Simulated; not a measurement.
MnI2: the effect of functional

MnI2:

```
I Mn
1.0
     4.13208    0.00000    0.00000
    -2.06604    3.57849    0.00000
     0.00000    0.00000    6.77423
I Mn
2 1
Cartesian
  2.0660 1.1928 5.0807
  0.0000 2.3857 1.6936
  0.0000 0.0000 0.0000
```

The cell isn't the ideal one: volume scaled by 0.98.

Alike in all runs:

- Program: an electronic-structure code
- Task: single point
- Potentials or basis: all-electron LAPW, scalar-relativistic
- Basis error allowed: 0.002 eV/atom
- k mesh: 7 × 7 × 4
- Occupations: fermi-dirac, width 0.05 eV
- Spin: collinear spin, ferromagnetic start
- Starting moments: [0.0, 0.0, 4.0] μB

```tsv
functional	cutoff	gap on the mesh (eV)	pressure (GPa)	largest force (eV/Å)
LDA	194 eV (chosen from the basis error)	0.82	-3.5	0.58
PBEsol	193 eV (chosen from the basis error)	?	?	?
r2SCAN	193 eV (chosen from the basis error)	2.07	0.1	0.27
```

Task: What does the run with functional PBEsol give?

Result: gap on the mesh 1.05 eV; pressure -1.9 GPa; largest force 0.45 eV/Å.

Caveats: spin-orbit coupling is left out, which moves the levels of the heavy elements; an odd mesh through Γ misses points on the zone boundary, where band edges often lie; the cell's inner coordinates are idealised or old, which leaves forces on the atoms; this functional lacks dispersion, which binds the layers, so the pressure and a relaxed spacing across them are unreliable (some runs).

Wall time of the runs with 3 atoms in the input: LDA single point, 12 s; PBEsol single point, 14 s; r2SCAN single point, 19 s. They ran on 4 threads of Intel Xeon Platinum 8259CL (Skylake/Cascade Lake). Each time covers all that its run computed. The hosts were shared, so the times are rough. The program was a development build.
